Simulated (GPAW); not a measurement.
Crystal: ZrTiN2.

```
Zr Ti N
1.0
     3.15874    0.00000    0.00000
     0.00000    3.15874    0.00000
     0.00000    0.00000    4.45966
Zr Ti N
1 1 2
Direct
  0.00000 0.00000 0.00000
  0.50000 0.50000 0.50000
  0.50000 0.50000 0.00000
  0.00000 0.00000 0.50000
```

The cell comes from a database or a generator and needn't be the stable form of this composition.

* Program: GPAW 26.7.0
* Task: relaxation of cell and atoms
* Functional: LDA
* Potentials or basis: the program's PAW data sets (release 1.2.1) made for this functional
* Cutoff: 800 eV
* Basis: pw
* k mesh: 6 × 6 × 5
* Occupations: fermi-dirac, width 0.05 eV
* Spin: no spin polarisation
* Hubbard terms: Ti d U = 3 eV, Zr d U = 3 eV

At the start: pressure -10.5 GPa; volume 11.12 Å³/atom.

Problem. Where does the relaxation end?

Solution. Over 7 steps the energy falls by 13.6 meV/atom and the volume is 10.69 Å³/atom (-3.9 %); space group P4/mmm (No. 123, to 0.05 Å).

The path:
```
step  energy change (eV)  largest force (eV/Å)  pressure (GPa)  volume (Å³)
   1              0.0000                0.0000          -10.47        44.50
   2             -0.0198                0.0000           -8.58        44.15
   3             -0.0533                0.0000            0.59        42.66
   4             -0.0539                0.0000            0.11        42.73
   5             -0.0542                0.0000           -0.06        42.75
   6             -0.0545                0.0000           -0.19        42.77
   7             -0.0546                0.0000           -0.08        42.76
```

Final structure:
```yaml
crystal:
  lattice:
    - [3.12588, 0.00000, 0.00000]
    - [0.00000, 3.12588, 0.00000]
    - [0.00000, 0.00000, 4.37604]
  atoms:
    - { symbol: Zr, position: [0.00000, 0.00000, 0.00000] }
    - { symbol: Ti, position: [0.50000, 0.50000, 0.50000] }
    - { symbol: N, position: [0.50000, 0.50000, 0.00000] }
    - { symbol: N, position: [0.00000, 0.00000, 0.50000] }
```

Caveat: the real-space grid changes only in steps as the cell moves; U without spin polarisation on a metal has little footing.

Cost: the LDA+U cell relaxation behind this (4 atoms in its input) took 4.6 min of wall time on one thread of Arm Neoverse V2. The host was shared with other jobs, which can slow a run.
